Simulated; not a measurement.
Structure: Ca₂Si (Pnma) from a database of computed structures, at its r2SCAN minimum. It is orthorhombic, Pnma (No. 62); a = 7.616 Å, b = 4.814 Å, c = 9.012 Å in the conventional setting, 27.54 Å³ an atom. Ca has 4 Si at 2.98–3.06 Å; Ca has 5 Si at 3.10–3.56 Å; Si has 9 Ca at 2.98–3.56 Å.

```
Ca Si
1.0
     7.61582    0.00000    0.00000
     0.00000    4.81442    0.00000
     0.00000    0.00000    9.01209
Ca Si
8 4
Direct
  0.34622 0.75000 0.07489
  0.65378 0.25000 0.92511
  0.84622 0.75000 0.42511
  0.15378 0.25000 0.57489
  0.01924 0.25000 0.17755
  0.98076 0.75000 0.82245
  0.51924 0.25000 0.32245
  0.48076 0.75000 0.67755
  0.75324 0.25000 0.60430
  0.24676 0.75000 0.39570
  0.25324 0.25000 0.89570
  0.74676 0.75000 0.10430
```

The questions ask for values computed with a plane-wave code on this geometry. Calculated for a static, non-magnetic cell.

Given (4×6×4 mesh): The PBE gap is direct at Γ: 0.30 eV.

(1) How does the gap change from PBE to r2SCAN (4×6×4)?

(2) How does the gap change from PBE to HSE06 (2×4×2)?

(3) Estimate the gap with PBE0 on 2×4×2.

(4) What are ε∞ and the Born charges with r2SCAN?

(5) What do these levels agree on?

Results:

(1) r2SCAN gives a direct gap of 0.53 eV at Γ. The gap differs by +0.23 eV from PBE's.

(2) With HSE06 the gap is 0.71 eV and direct, at Γ. The gap differs by +0.41 eV from PBE's.

(3) PBE0 gives a direct gap of 1.33 eV at Γ. The gap differs by +1.03 eV from PBE's.

(4) ε∞: 13.3, 12.1 and 12.5 along x, y and z. Born charges, averaged over directions: Ca +1.75 to +2.14, Si -3.89 e. The program notes that the ground state's band table doesn't vouch for all the bands that the response reads. The program warns that the response isn't settled on this k mesh.

(5) r2SCAN covers 57 % of the step from PBE to HSE06. Among these functionals the gap stays direct.

The meshes of the hybrids are coarse, so their gaps aren't converged to the digits shown.

Time and hardware: 7 timed runs behind this (inputs of 12 atoms) needed 7.5 s to 2.7 min of wall time each (median 14 s), on one NVIDIA H100 GPU, with 2 threads of AMD EPYC 7R13 (Zen 3). Among them: r2SCAN single point, 7.5 s; PBE band structure, 7.9 s; r2SCAN relaxation, 14 s; PBE relaxation, 14 s; HSE06 single point, 96 s; PBE0 single point, 1.7 min. Each time covers all that its run computed. The hosts were shared, so the times are rough. The program was a development build.
